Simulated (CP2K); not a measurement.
**TiO: single point with RPBE**

Crystal: TiO.

```
Ti O
1.0
     4.98909    0.00000    0.00000
    -2.49454    4.32068    0.00000
     0.00000    0.00000    2.87331
Ti O
3 3
Direct
  0.00000 0.00000 0.00000
  0.33333 0.66667 0.50000
  0.66667 0.33333 0.50000
  0.00000 0.39444 0.00000
  0.39444 0.00000 0.00000
  0.60556 0.60556 0.00000
```

The cell comes from a database or a generator and needn't be the stable form of this composition.

* Program: CP2K 2026.2
* Task: single point
* Functional: RPBE
* Potentials or basis: POTENTIAL_UZH Ti GTH-PBE-q12, O GTH-PBE-q6; TZVP-MOLOPT-PBE-GTH basis
* Density cutoff: 8163 eV
* k mesh: 6 × 6 × 9
* Occupations: gaussian, width 0.1 eV
* Spin: no spin polarisation
* SCF solver: diagonalisation with k points
* Quickstep method: GPW
* EPS_DEFAULT: 1.0E-10
* EPS_SCF: 1.0E-6
* MAX_SCF: 100
* SCF_GUESS: ATOMIC
* k points reduced by the point group: yes
* Mesh centred on Gamma: yes
* CHOLESKY: OFF
* EPS_EIGVAL: 1.0E-7
* MIXING METHOD: BROYDEN_MIXING
* MIXING ALPHA: 0.4
* NBUFFER: 8
* NGRIDS: 5
* Basis sets: Ti TZVP-MOLOPT-PBE-GTH-q12, O TZVP-MOLOPT-PBE-GTH-q6
* Potentials: Ti GTH-PBE-q12 of POTENTIAL_UZH, O GTH-PBE-q6 of POTENTIAL_UZH
* ADDED_MOS: [27]
* REL_CUTOFF (Ry): 60 Ry
* MIXING BETA (1/bohr): 1.5 1/bohr
* CUTOFF of the grids: 600 Ry

```
Pressure               : 8.2 GPa
Largest force          : 0.032 eV/Å
Band gap on the k mesh : none (metal or under the smearing width)
Mulliken charges       : Ti +0.86, +0.88; O -0.87 e
```

Forces on the atoms (eV/Å):
```
Ti   0.000 -0.001  0.000
Ti   0.000  0.000  0.000
Ti   0.000  0.000  0.000
O   -0.016  0.028  0.000
O    0.032  0.000  0.000
O   -0.016 -0.027  0.000
```

Stress tensor (GPa, compression positive):
```
8.37 0.00 0.00
0.00 8.37 0.00
0.00 0.00 7.90
```

Levels at points of the mesh, in eV from the Fermi level:
```csv
k point,band 24,band 25,band 26,band 27,band 28,band 29,band 30,band 31
"(0.00, 0.00, 0.00)",-5.51,-3.43,-0.85,-0.82,-0.82,0.35,0.35,0.76
"(0.00, 0.50, 0.00)",-5.23,-2.52,-2.06,-1.76,0.35,0.95,1.09,1.31
```

Run time: 2.7 min on 1 thread of Arm Neoverse V1, with other jobs on the host, peak memory 0.73 GiB.

Caveat: Mulliken charges move with the basis; the potentials were made for another functional, which shifts forces and pressure; the basis of atomic orbitals isn't converged, which shifts pressures, moduli and gaps; semilocal functionals often make such compounds metallic where correlation or magnetic order opens a gap, which also shifts bond lengths.
